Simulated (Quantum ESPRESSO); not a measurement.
Runs of Quantum ESPRESSO 7.5 on HgTe (Coloradoite). It takes space group F-43m (No. 216, cubic). The conventional cell has a = 6.429 Å, b = 6.429 Å, c = 6.429 Å, α = 90.00°, β = 90.00°, γ = 90.00°. Hg (site symmetry -43m) has 4 Te at 2.78 Å as nearest neighbours. Te (site symmetry -43m) has 4 Hg at 2.78 Å as nearest neighbours. 

```tsv
level	share of exact exchange	q mesh for exact exchange	cutoff for exact exchange	SCF threshold	gap on the mesh (eV)
PBE0	0.1	2 × 2 × 2	1904.8 eV	1e-07 Ry	none
PBE0	0.5	2 × 2 × 2	1904.8 eV	1e-07 Ry	(a)
PBE0	0.05	2 × 2 × 2	1904.8 eV	1e-07 Ry	none
PBE	-	-	-	4e-10 Ry	none
PBE0	0.25	2 × 2 × 2	1904.8 eV	1e-07 Ry	1.12
```

Alike in all rows: task single point; potentials or basis SG15 PBE 1.2; no spin polarisation; cell as given; k mesh 2 × 2 × 2; cutoff (eV) 952; smearing fermi-dirac 0.05 eV; the mesh is coarse, so values aren't converged.

Question: Fill in the values left out.

Answer: (a) 2.89.

Caveats: all runs use coarse meshes; the mesh is coarse for exact exchange, which widens gaps (some runs); spin-orbit coupling is left out, which moves the levels of the heavy elements (some runs).

A k mesh can miss the band edges, and the runs leave out spin-orbit coupling on Hg, Te.

A gap of «none» marks a metal or a gap under the smearing width.

Wall-clock times with 2 atoms in the input: PBE single point, 5.3 s; PBE0 single point (4 runs), 46 s to 8 min each. They ran on 2 MPI ranks of Arm Neoverse V1. This isn't a like-for-like benchmark. The hosts were shared, so the times are rough.
